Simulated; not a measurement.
## LiTaO₃: field gradients at two levels of theory

Cell: an entry of the Crystallography Open Database (COD) whose atoms were relaxed with PBE, the cell held.

Space group R3c:H (No. 161); a = 5.1533, c = 13.7806 Å, γ = 120.00°.

```
site  Wyckoff  site symmetry       x       y       z
  Li       6a             3.  0.0000  0.0000  0.7129
  Ta       6a             3.  0.0000  0.0000  0.9949
   O      18b              1  0.6770  0.7119  0.5922
```

One atom of each set is listed; the run and its k-mesh use a cell of 10 atoms with edges of 5.47, 5.47, 5.47 Å.

First run. Computed with an electronic-structure code: DFT, PBE, plane waves and PAW, scalar-relativistic, 420 eV cutoff, Γ-centred 7×7×7 k-points, Fermi–Dirac smearing 0.02 eV.

| site | V_zz (10²¹ V/m²) | η |
| --- | --- | --- |
| Li | 0.095 | 0.00 |
| Ta | 4.49 | 0.00 |
| O | 2.03 | 0.74 |

Second run. The same atoms and settings, except that spin–orbit coupling is included (fully relativistic PAW files).

**Question.** What does the second run give?

**Answer.** 

| site | V_zz | η | change of V_zz |
| --- | --- | --- | --- |
| Li | 0.095 | 0.00 | 0.00 |
| Ta | 4.55 | 0.00 | +0.06 |
| O | 2.08 | 0.72 | +0.05 |

The largest change of V_zz is on Ta, from 4.49 to 4.55. In per cent, |V_zz| changes by +1 on Ta, +3 on O (all sites that start above 0.5).

With these PAW files V_zz is typically within 2 to 3 % of all-electron values, but misses above 10 % occur on Li, Ta.

Timing: of two timed runs behind this (inputs of 10 atoms), the shorter needed 16 s of wall time and the longer 24 s, on 4 threads of Intel Xeon 6975P-C (Granite Rapids). Launch command: `dft run input.yaml --threads 4 --pin off --max-ram 8192MiB --backend cpu --events-out ev --progress --plain --runs-dir out`. The hosts were shared with other jobs. The program was a development build.
